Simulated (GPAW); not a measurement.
# LiC (Immm) in GPAW: convergence with k mesh

Aim: find how far k mesh must go before the results for LiC settle, at PBE. This setting moves, with any that are tied to it; all else stays.

Program: GPAW 26.7.0. These are calculated values, not measurements. Logs are shortened: lines on timing, memory, paths and dates and some standing lists are left out, and cuts for length are marked. The log counts tension as positive stress, the text compression.

### 1 The crystal as given

Symmetry: Immm, No. 71, orthorhombic system. The conventional cell has a = 3.652 Å, b = 4.831 Å, c = 5.434 Å, α = 90.00°, β = 90.00°, γ = 90.00°. C (site symmetry m2m) is surrounded by 1 C at 1.23 Å. Around Li (site symmetry mm2) lie 6 C at 2.21 to 2.40 Å.

### 2 With k mesh 2 × 2 × 2

File run.py:

```python
from ase.dft.bandgap import bandgap
from ase.io import read, write
from ase.units import GPa
from gpaw import GPAW, PW

atoms = read('LiC.xyz')

calc = GPAW(mode=PW(800),
            xc='PBE',
            kpts={'size': (2, 2, 2), 'gamma': True},
            occupations={'name': 'fermi-dirac', 'width': 0.05},
            nbands=15,
            convergence={'density': 1e-05, 'energy': 1e-05},
            maxiter=100,
            txt='gpaw.txt')
atoms.calc = calc
energy = atoms.get_potential_energy()
forces = atoms.get_forces()
stress = atoms.get_stress()
calc.write('gs.gpw')
write('result.traj', atoms)
print(f'Energy: {energy:.6f} eV')
print('Forces (eV/A):')
print(forces.round(4))
print('Stress (GPa):', (stress / GPa).round(3))
print('Fermi level:', round(calc.get_fermi_level(), 4), 'eV')
print(f'Gap: {bandgap(calc)[0]:.4f} eV, direct: {bandgap(calc, direct=True)[0]:.4f} eV')
```

File LiC.xyz:

```xyz
4
Lattice="-1.8260000000 2.4156000000 2.7172000000 1.8260000000 -2.4156000000 2.7172000000 1.8260000000 2.4156000000 -2.7172000000" Properties=species:S:1:pos:R:3 pbc="T T T"
C      0.0000000000      4.2181207200      0.0000000000
C      0.0000000000      0.6130792800      0.0000000000
Li     1.8260000000      0.0000000000      1.4346816000
Li     0.0000000000      2.4156000000      1.2825184000
```

Potentials or basis: GPAW PAW data sets (gpaw-data 1.2.1), pw.

Started as:

```console
$ OMP_NUM_THREADS=1 python run.py
```

Wall time 6.2 s (1 thread of Arm Neoverse V1, shared host); peak memory 0.16 GiB.

Results:

- Free energy: -22.0254 eV
- Pressure: 3.8 GPa
- Largest force: 2.204 eV/Å
- Band gap on the k mesh: 3.69 eV, indirect (least direct gap 3.78 eV)

### 3 With k mesh 3 × 3 × 3

run.py, as its differences from that of step 2:

```diff
@@ -9,3 +9,3 @@
             xc='PBE',
-            kpts={'size': (2, 2, 2), 'gamma': True},
+            kpts={'size': (3, 3, 3), 'gamma': True},
             occupations={'name': 'fermi-dirac', 'width': 0.05},
```

LiC.xyz is that of step 2.

Potentials or basis: GPAW PAW data sets (gpaw-data 1.2.1), pw.

Started as:

```console
$ OMP_NUM_THREADS=1 python run.py
```

Run time: 8.3 s. Hardware: 1 thread of Arm Neoverse V1, shared host; peak memory 0.16 GiB.

Results:

```yaml
Free_energy: -22.1688 eV
Pressure: 3.2 GPa
Largest_force: 2.721 eV/Å
Band_gap_on_the_k_mesh: 3.73 eV, indirect (least direct gap 3.88 eV)
```

### 4 With k mesh 4 × 4 × 4

run.py, as its differences from that of step 3:

```diff
@@ -9,3 +9,3 @@
             xc='PBE',
-            kpts={'size': (3, 3, 3), 'gamma': True},
+            kpts={'size': (4, 4, 4), 'gamma': True},
             occupations={'name': 'fermi-dirac', 'width': 0.05},
```

LiC.xyz is that of step 3.

Started as:

```console
$ OMP_NUM_THREADS=1 python run.py
```

It took 15 s on 1 thread of Arm Neoverse V1, shared host; peak memory 0.17 GiB.

What came out:

| Property | Result |
| --- | --- |
| Free energy | -22.1772 eV |
| Pressure | 3.1 GPa |
| Largest force | 2.770 eV/Å |
| Band gap on the k mesh | 3.51 eV, indirect (least direct gap 3.80 eV) |

### 5 With k mesh 5 × 5 × 5

run.py, as its differences from that of step 4:

```diff
@@ -9,3 +9,3 @@
             xc='PBE',
-            kpts={'size': (4, 4, 4), 'gamma': True},
+            kpts={'size': (5, 5, 5), 'gamma': True},
             occupations={'name': 'fermi-dirac', 'width': 0.05},
```

LiC.xyz is that of step 4.

Started as:

```console
$ OMP_NUM_THREADS=1 python run.py
```

It took 21 s on 1 thread of Arm Neoverse V1, shared host; peak memory 0.17 GiB.

Results (log left out):

```yaml
Free_energy: -22.1777 eV
Pressure: 3.1 GPa
Largest_force: 2.775 eV/Å
Band_gap_on_the_k_mesh: 3.61 eV, indirect (least direct gap 3.89 eV)
```

### 6 With k mesh 6 × 6 × 6

run.py, as its differences from that of step 5:

```diff
@@ -9,3 +9,3 @@
             xc='PBE',
-            kpts={'size': (5, 5, 5), 'gamma': True},
+            kpts={'size': (6, 6, 6), 'gamma': True},
             occupations={'name': 'fermi-dirac', 'width': 0.05},
```

LiC.xyz is that of step 5.

Potentials or basis: GPAW PAW data sets (gpaw-data 1.2.1), pw.

Started as:

```console
$ OMP_NUM_THREADS=1 python run.py
```

Wall time 34 s (1 thread of Arm Neoverse V1, shared host); peak memory 0.2 GiB.

It converged, with:

- Free energy: -22.1778 eV
- Pressure: 3.1 GPa
- Largest force: 2.775 eV/Å
- Band gap on the k mesh: 3.55 eV, indirect (least direct gap 3.80 eV)

### 7 With k mesh 7 × 7 × 7

run.py, as its differences from that of step 6:

```diff
@@ -9,3 +9,3 @@
             xc='PBE',
-            kpts={'size': (6, 6, 6), 'gamma': True},
+            kpts={'size': (7, 7, 7), 'gamma': True},
             occupations={'name': 'fermi-dirac', 'width': 0.05},
```

LiC.xyz is that of step 6.

Started as:

```console
$ OMP_NUM_THREADS=1 python run.py
```

It took 47 s on 1 thread of Arm Neoverse V1, shared host; peak memory 0.22 GiB.

It converged, with:

* Free energy: -22.1778 eV
* Pressure: 3.1 GPa
* Largest force: 2.775 eV/Å
* Band gap on the k mesh: 3.57 eV, indirect (least direct gap 3.89 eV)

### 8 With k mesh 8 × 8 × 8

run.py, as its differences from that of step 7:

```diff
@@ -9,3 +9,3 @@
             xc='PBE',
-            kpts={'size': (7, 7, 7), 'gamma': True},
+            kpts={'size': (8, 8, 8), 'gamma': True},
             occupations={'name': 'fermi-dirac', 'width': 0.05},
```

LiC.xyz is that of step 7.

Started as:

```console
$ OMP_NUM_THREADS=1 python run.py
```

Run time: 68 s. Hardware: 1 thread of Arm Neoverse V1, shared host; peak memory 0.25 GiB.

The run converged. Its results:

```yaml
Free_energy: -22.1778 eV
Pressure: 3.1 GPa
Largest_force: 2.775 eV/Å
Band_gap_on_the_k_mesh: 3.51 eV, indirect (least direct gap 3.80 eV)
```

### 9 With k mesh 10 × 10 × 10

run.py, as its differences from that of step 8:

```diff
@@ -9,3 +9,3 @@
             xc='PBE',
-            kpts={'size': (8, 8, 8), 'gamma': True},
+            kpts={'size': (10, 10, 10), 'gamma': True},
             occupations={'name': 'fermi-dirac', 'width': 0.05},
```

LiC.xyz is that of step 8.

Potentials or basis: GPAW PAW data sets (gpaw-data 1.2.1), pw.

Started as:

```console
$ OMP_NUM_THREADS=1 python run.py
```

Wall time 2 min (1 thread of Arm Neoverse V1, shared host); peak memory 0.34 GiB.

It converged, with:

```
Free energy            : -22.1778 eV
Pressure               : 3.1 GPa
Largest force          : 2.775 eV/Å
Band gap on the k mesh : 3.53 eV, indirect (least direct gap 3.80 eV)
```

### 10 With k mesh 12 × 12 × 12

run.py, as its differences from that of step 9:

```diff
@@ -9,3 +9,3 @@
             xc='PBE',
-            kpts={'size': (10, 10, 10), 'gamma': True},
+            kpts={'size': (12, 12, 12), 'gamma': True},
             occupations={'name': 'fermi-dirac', 'width': 0.05},
```

LiC.xyz is that of step 9.

Potentials or basis: GPAW PAW data sets (gpaw-data 1.2.1), pw.

Started as:

```console
$ OMP_NUM_THREADS=1 python run.py
```

gpaw.txt:

```text
__  _  _
 | _ |_)|_||  |
 |__||  | ||/\| - 26.7.0

Input parameters:
  mode=PW(ecut=800.0),
  convergence={'density': 1e-05, 'energy': 1e-05},
  kpts=MonkhorstPack(size=(12, 12, 12), gamma=True),
  maxiter=100,
  nbands=15,
  occupations=Occupations(name='fermi-dirac', width=0.05),
  xc=XC(name='PBE')

Diagonalizing LCAO Hamiltonian
Converting LCAO to pw mode

        Li
          CLi

       C

Atoms  # Å, Bohr magnetons
|   | symbol |        x |        y |        z |    initial magnetic moments |
|---|--------|----------|----------|----------|-----------------------------|
| 0 |      C | 0.000000 | 4.218121 | 0.000000 | ( 0.0000,  0.0000,  0.0000) |
| 1 |      C | 0.000000 | 0.613079 | 0.000000 | ( 0.0000,  0.0000,  0.0000) |
| 2 |     Li | 1.826000 | 0.000000 | 1.434682 | ( 0.0000,  0.0000,  0.0000) |
| 3 |     Li | 0.000000 | 2.415600 | 1.282518 | ( 0.0000,  0.0000,  0.0000) |

Unit cell  # Å
| periodic |         x |         y |         z |  lengths |     angles |
|----------|-----------|-----------|-----------|----------|------------|
|      yes | -1.826000 |  2.415600 |  2.717200 | 4.068486 | 126.664555 |
|      yes |  1.826000 | -2.415600 |  2.717200 | 4.068486 | 107.155070 |
|      yes |  1.826000 |  2.415600 | -2.717200 | 4.068486 |  96.194973 |

Number of symmetries: 8
Symmetry operations  # r_c * U_cc + t_c -> r_c
|   | kind |            matrix            |
|---|------|------------------------------|
| 0 |  σ   |  1, 1, 1,  0, 0,-1,  0,-1, 0 |
| 1 |  E   |  1, 0, 0,  0, 1, 0,  0, 0, 1 |
| 2 |  C2  |  0, 1, 0,  1, 0, 0, -1,-1,-1 |
| 3 |  C2  |  0, 0, 1, -1,-1,-1,  1, 0, 0 |
| 4 |  σ   |  0, 0,-1,  1, 1, 1, -1, 0, 0 |
| 5 |  σ   |  0,-1, 0, -1, 0, 0,  1, 1, 1 |
| 6 |  i   | -1, 0, 0,  0,-1, 0,  0, 0,-1 |
| 7 |  C2  | -1,-1,-1,  0, 0, 1,  0, 1, 0 |

BZ-sampling:
  Number of BZ points: 1728
  Number of IBZ points: 280

  Monkhorst-Pack size: [12, 12, 12]
  Monkhorst-Pack shift: [0.041666666666666664, 0.041666666666666664, 0.041666666666666664]

K-points  # in reciprocal-cell coordinates
|     |                                coordinates |     weight |
|-----|--------------------------------------------|------------|
|   0 | ( -0.00000000,  -0.00000000,  -0.00000000) | 0.00057870 |
|   1 | (  0.08333333,  -0.08333333,  -0.08333333) | 0.00115741 |
|   2 | (  0.08333333,  -0.08333333,  -0.00000000) | 0.00231481 |
|   3 | (  0.08333333,  -0.08333333,   0.08333333) | 0.00115741 |
|   4 | (  0.08333333,  -0.00000000,  -0.08333333) | 0.00231481 |
|   5 | (  0.08333333,  -0.00000000,  -0.00000000) | 0.00231481 |
|   6 | (  0.08333333,   0.08333333,  -0.08333333) | 0.00115741 |
|   7 | (  0.16666667,  -0.16666667,  -0.16666667) | 0.00115741 |
|   8 | (  0.16666667,  -0.16666667,  -0.08333333) | 0.00231481 |
|   9 | (  0.16666667,  -0.16666667,  -0.00000000) | 0.00231481 |
| ... |                                            |            |
| 279 | (  0.50000000,   0.50000000,   0.50000000) | 0.00057870 |

Plane wave coefficients: 2484
Cutoff: 800.0 eV

Spin-components: 1 (collinear spins)
Bands:           15
Projectors:      16
Spin-degeneracy: 2
Datatype:        complex128

Parallelization:
  kpt:    1
  domain: 1
  band:   1

Density:
  Valence electrons: 10.0
  Components: 1
  Grid points: [27 27 27]
  Charge: 0.0  # |e|

Potential:
  Grid points: [27 27 27]

species:
  C:
    name:    Carbon
    Z:       6.0
    valence: 4
    core:    2
    charge:  0.0  # [|e|]
    compensation charges:
      type: gauss
      rc: 0.20  # [Å]
      lmax: 2
    cutoffs:
      filter: 1.14  # [Å]
      core: 1.14  # [Å]
    projectors
    | kind |    occ | energy [eV] | rcut [Å] |
    |------|--------|-------------|----------|
    |   2s |  2.000 |     -13.751 |    0.635 |
    |   2p |  2.000 |      -5.284 |    0.635 |
    |    s |        |      13.461 |    0.635 |
    |    p |        |      21.927 |    0.635 |
    |    d |        |       0.000 |    0.635 |

    Using partial waves for C as LCAO basis

  Li:
    name:    Lithium
    Z:       3.0
    valence: 1
    core:    2
    charge:  0.0  # [|e|]
    compensation charges:
      type: gauss
      rc: 0.33  # [Å]
      lmax: 2
    cutoffs:
      filter: 1.91  # [Å]
      core: 2.55  # [Å]
    projectors
    | kind |    occ | energy [eV] | rcut [Å] |
    |------|--------|-------------|----------|
    |   2s |  1.000 |      -2.874 |    1.058 |
    |   2p |  0.000 |      -1.090 |    1.058 |
    |    s |        |      24.337 |    1.058 |

    Using partial waves for Li as LCAO basis

Reference energy: -2460.831871  # eV

eigensolver:
  PPCG
  Converge bands: occupied
  niter=2

density mixing:
  MSR1-Mixer
  Pratt-step length: 0.05
  Maximum mixing coefficient: 0.75
  Old densities: 10
  SVD Regularization: 0.005
  Good broyden scale: 1.0
  Trust region scale: 1.0
  Backstep threshold: 4.0
  History deletion threshold: 6.0
  Fourier metric: weight=20.0, sigma=0.015

occupation numbers:
  Fermi-Dirac:
    width: 0.0500  # eV

poisson solver:
  ecut: 6400.0  # eV

xc functional:
  name: PBE with 2 nearest neighbor stencil

convergence criteria:
- Maximum integral of absolute [dens]ity change: 1e-05 electrons / valence electron
- Maximum [total energy] change in last 3 cyles: 1e-05 eV / valence electron
- Maximum integral of absolute [eigenst]ate change: 4e-08 eV^2 / valence electron
maximum number of iterations: 100

SCF iterations
|iter     | |      energy | eigst |  dens |
|---------|-|-------------|-------|-------|
|iter:   1| |  -24.098851 | +0.25 |       |
|iter:   2| |  -23.717666 | -2.02 | -0.68 |
|iter:   3| |  -22.176057 | -0.94 | -0.72 |
|iter:   4| |  -22.174184 | -2.70 | -1.41 |
|iter:   5| |  -22.177459 | -3.30 | -1.78 |
|iter:   6| |  -22.177739 | -4.65 | -2.58 |
|iter:   7| |  -22.177752 | -5.99 | -3.36 |
|iter:   8| |  -22.177753c| -7.48c| -4.05 |
|iter:   9| |  -22.177753c| -7.84c| -4.81 |
|iter:  10| |  -22.177753c| -8.67c| -5.58c|

Converged in 10 steps
Energy contributions relative to reference atoms: (reference = -2460.831871)

Energy contributions:
  Kinetic:          24.218929
  Coulomb:         -24.137525
  Zero:              0.022377
  External:          0.000000
  Xc:              -22.281535
  Entropy:          -0.000000
  Spinorbit:         0.000000
  ----------------------------
  Free energy:     -22.177753
  Extrapolated:    -22.177753

dipole moment: (-7.253893, 9.596123, -10.794238)  # |e|*Ang

Fermi level: 1.205
Eigenvalues  # (at kpt = [-0.000, -0.000, -0.000])
| band index |      eig [eV] | occ [0-2] |
|------------|---------------|-----------|
|          0 |       -12.203 |     2.000 |
|          1 |        -2.023 |     2.000 |
|          2 |        -1.740 |     2.000 |
|          3 |        -0.417 |     2.000 |
|          4 |        -0.283 |     2.000 |
|          5 |         3.603 |     0.000 |
|          6 |         6.833 |     0.000 |
|          7 |         7.707 |     0.000 |
|          8 |         9.802 |     0.000 |
|          9 |        10.303 |     0.000 |
|         10 |        12.634 |     0.000 |
|         11 |        12.831 |     0.000 |
|         12 |        14.245 |     0.000 |
|        ... |               |           |
|         14 |        16.896 |     0.000 |

Gap: 3.512 eV
Transition (v -> c):
  (s=0, k=50, n=4, [0.25, 0.25, 0.25]) -> (s=0, k=0, n=5, [-0.00, -0.00, -0.00])
Direct/indirect transitions are different
Direct gap: 3.798 eV
Transition at: (s=0, k=273, n=4, [0.50, 0.50, -0.00])

Forces  # eV/Ang
|        x |        y |        z |
|----------|----------|----------|
| -0.00000 | -2.77533 |  0.00000 |  # C    0
|  0.00000 |  2.77533 |  0.00000 |  # C    1
|  0.00000 |  0.00000 | -0.04436 |  # Li   2
| -0.00000 |  0.00000 |  0.04436 |  # Li   3

Stress tensor  # eV/Ang^3
|        x |         y |         z |
|----------|-----------|-----------|
| 0.003927 |  0.000000 |  0.000000 |
| 0.000000 | -0.067941 | -0.000000 |
| 0.000000 | -0.000000 |  0.005098 |

# Writing to gs.gpw (mode='')
```

It took 3.2 min on 1 thread of Arm Neoverse V1, shared host; peak memory 0.47 GiB.

What came out:

```
Free energy            : -22.1778 eV
Pressure               : 3.1 GPa
Largest force          : 2.775 eV/Å
Band gap on the k mesh : 3.51 eV, indirect (least direct gap 3.80 eV)
```

### 11 Result

```tsv
k mesh	energy less the tightest run, at zero smearing (meV/atom)	pressure (GPa)	largest force (eV/Å)	gap on the mesh (eV)	SCF cycles	CPU time (s)	peak memory (GiB)
2 × 2 × 2	38.09	3.78	2.204	3.692	10	6.2	0.16
3 × 3 × 3	2.24	3.19	2.721	3.728	10	8.3	0.16
4 × 4 × 4	0.14	3.15	2.770	3.512	10	15	0.17
5 × 5 × 5	0.02	3.15	2.775	3.606	10	21	0.17
6 × 6 × 6	0.00	3.15	2.775	3.550	10	34	0.2
7 × 7 × 7	0.00	3.15	2.775	3.566	10	46	0.22
8 × 8 × 8	0.00	3.15	2.775	3.512	10	68	0.25
10 × 10 × 10	0.00	3.15	2.775	3.526	10	120	0.34
12 × 12 × 12	0.00	3.15	2.775	3.512	10	190	0.47
```

Against the tightest run, the energy stays within 1 meV/atom from 4 × 4 × 4 on; the pressure stays within 0.1 GPa from 3 × 3 × 3 on; the largest force stays within 0.005 eV/Å from 5 × 5 × 5 on. Not settled before the last step: the gap on the mesh (to 0.01 eV). Meshes of other sizes hit other points, so gaps and Fermi surfaces needn't settle smoothly. The tightest run that finished is the yardstick and may itself not be fully converged.

Caveats: forces of over 1 eV/Å show positions far from the minimum, so gaps and moduli don't describe the material at rest.
